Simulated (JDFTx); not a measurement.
Crystal: BiO.

```xyz
2
Lattice="1.9999 1.1546 3.1223 -1.9999 1.1546 3.1223 0.0000 -2.3093 3.1223" Properties=species:S:1:pos:R:3 pbc="T T T"
Bi    0.0000    0.0000    0.0681
O     0.0000    0.0000    2.5078
```

The cell comes from a database or a generator and needn't be the stable form of this composition.

| Property | Result |
| --- | --- |
| Program | JDFTx 1.7.0 (patched build) |
| Task | single point |
| Functional | PBEsol |
| Potentials or basis | PseudoDojo-SR-PBEsol-0.4.1-standard with smoothed tails |
| Cutoff | 1143 eV |
| Density cutoff | 9143 eV |
| k mesh | 8 × 8 × 8 |
| Occupations | fermi-dirac, width 0.05 eV |
| Spin | no spin polarisation |

On this cell: pressure -2.6 GPa; largest force 0.035 eV/Å; band gap on the k mesh none (metal or under the smearing width).

The same run follows on a disturbed copy (atoms moved at random, drawn with an rms of 0.05 Å):

```
Bi O
1.0
     1.99990    1.15464    3.12233
    -1.99990    1.15464    3.12233
     0.00000   -2.30928    3.12233
Bi O
1 1
Direct
  0.01275 0.01341 0.99617
  0.26991 0.27340 0.26041
```

Q: What changes?

A: The energy (extrapolated to zero smearing) moves by +0.1 meV/atom; pressure -2.6 GPa; largest force 0.040 eV/Å; band gap on the k mesh none (metal or under the smearing width).

Forces in eV/Å, atoms in the order of the input:
```
Bi  -0.007 -0.017  0.036
O    0.007  0.017 -0.036
```

Stress tensor (GPa, compression positive):
```
-2.71 -0.03 -0.04
-0.03 -2.54 -0.10
-0.04 -0.10 -2.55
```

Caveats: spin-orbit coupling is left out, which moves the levels of the heavy elements; an odd number of electrons without spin polarisation forces a metal; a magnetic or distorted state may lie lower.

Time and hardware: of two timed runs behind this (PBEsol single point; inputs of 2 atoms), the shorter needed 1.7 min of wall time and the longer 6.9 min, on one thread of Intel Xeon 6975P-C (Granite Rapids). Launch command: `jdftx -c 1 -i BiO.in -o BiO.out`. The hosts were shared, so the times are rough.
